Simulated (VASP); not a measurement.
Something may be wrong with this VASP 6.6.1 calculation of ZrS.

The input INCAR:

```
SYSTEM = ZrS
  PREC = Accurate
  ENCUT = 520
  EDIFF = 1E-6
  ISMEAR = 1
  SIGMA = 3.0
  LREAL = .FALSE.
  LASPH = .TRUE.
  NELM = 69
  ALGO = Normal
  ISIF = 2
  LWAVE = .FALSE.
  LCHARG = .FALSE.
  LDIPOL = .TRUE.
  IDIPOL = 3
  DIPOL = 0.5 0.5 0.500
  GGA = PS
  NBANDS = 46
```

File KPOINTS:

```
regular mesh
0
G
  6 6 1
  0 0 0
```

The input POSCAR:

```
ZrS
1.0
    3.5500000000      0.0000000000      0.0000000000
    0.0000000000      3.5500000000      0.0000000000
    0.0000000000      0.0000000000     25.2222000000
S Zr
4 4
Direct
    0.0000000000      0.5000000000      0.2973570902
    0.5000000000      0.0000000000      0.4524664779
    0.0000000000      0.5000000000      0.5475335221
    0.5000000000      0.0000000000      0.7026429098
    0.5000000000      0.0000000000      0.3273782620
    0.0000000000      0.5000000000      0.4224453061
    0.5000000000      0.0000000000      0.5775546939
    0.0000000000      0.5000000000      0.6726217380
```

Potentials or basis: VASP PAW PBE potentials, release 64 (S, Zr_sv).

Command:

```sh
$ cat potpaw_PBE.64/S/POTCAR potpaw_PBE.64/Zr_sv/POTCAR > POTCAR
$ mpirun -np 1 vasp_std > vasp.out
```

OUTCAR:

```text
SYSTEM = ZrS
   PREC = Accurate
   ENCUT = 520
   EDIFF = 1E-6
   ISMEAR = 1
   LREAL = .FALSE.
   LASPH = .TRUE.
   NELM = 69
   ISIF = 2
   GGA = PS

 ion  position               nearest neighbor table
   1  0.000  0.500  0.297-   5 2.62   5 2.62   5 2.62   5 2.62   6 3.15
   2  0.500  0.000  0.452-   6 2.62   6 2.62   6 2.62   6 2.62   5 3.15   7 3.16
   3  0.000  0.500  0.548-   7 2.62   7 2.62   7 2.62   7 2.62   8 3.15   6 3.16
[... 208 lines left out ...]
  in kB      -38.3082634    -38.3082634    -54.6558449      0.0000000      0.0000000      0.0000000
  external PRESSURE =     -43.7574572 kB  Pullay stress =       0.0000000 kB

 VOLUME and BASIS-vectors are now :
 -----------------------------------------------------------------------------
  energy-cutoff  :      520.00
  volume of cell :      317.86
      direct lattice vectors                 reciprocal lattice vectors
     3.550000000  0.000000000  0.000000000     0.281690141  0.000000000  0.000000000
     0.000000000  3.550000000  0.000000000     0.000000000  0.281690141  0.000000000
     0.000000000  0.000000000 25.222200000     0.000000000  0.000000000  0.039647612

 POSITION                                       TOTAL-FORCE (eV/Angst)
 -----------------------------------------------------------------------------------
      0.00000      1.77500      7.50000        -0.000000     -0.000000      0.815010
      1.77500      0.00000     11.41220        -0.000000      0.000000     -0.483871
      0.00000      1.77500     13.81000        -0.000000     -0.000000      0.483871
      1.77500      0.00000     17.72220         0.000000      0.000000     -0.815010
      1.77500      0.00000      8.25720         0.000000     -0.000000      0.476529
      0.00000      1.77500     10.65500        -0.000000      0.000000     -0.140792
      1.77500      0.00000     14.56720        -0.000000     -0.000000      0.140792
      0.00000      1.77500     16.96500        -0.000000     -0.000000     -0.476529
 -----------------------------------------------------------------------------------
    total drift:                                0.000000     -0.000000      0.000000

  FREE ENERGIE OF THE ION-ELECTRON SYSTEM (eV)
  ---------------------------------------------------
  free  energy   TOTEN  =       -65.1857248084 eV

  energy  without entropy=      -64.2374337390  energy(sigma->0) =      -64.86962779

 vacuum level on the upper side and lower side of the slab         6.365         6.365
```

On the terminal:

```text
POSCAR found type information on POSCAR S Zr
 POSCAR found :  2 types and       8 ions
[... 50 lines left out ...]

 deleting file STOPCAR
```

Problem. Diagnose the run.

Solution. The run was cut off at its time limit. The input holds a flaw that was put in on purpose: smearing far too wide (ISMEAR = 1; SIGMA = 3).

Cost: of two timed runs behind this (inputs of 8 atoms; 1 unconverged or failed), the shorter lasted 5.2 min of wall time and the longer 5.3 min, on one MPI rank of Intel Xeon Platinum 8375C (Ice Lake). The hosts were shared, so the times are rough.
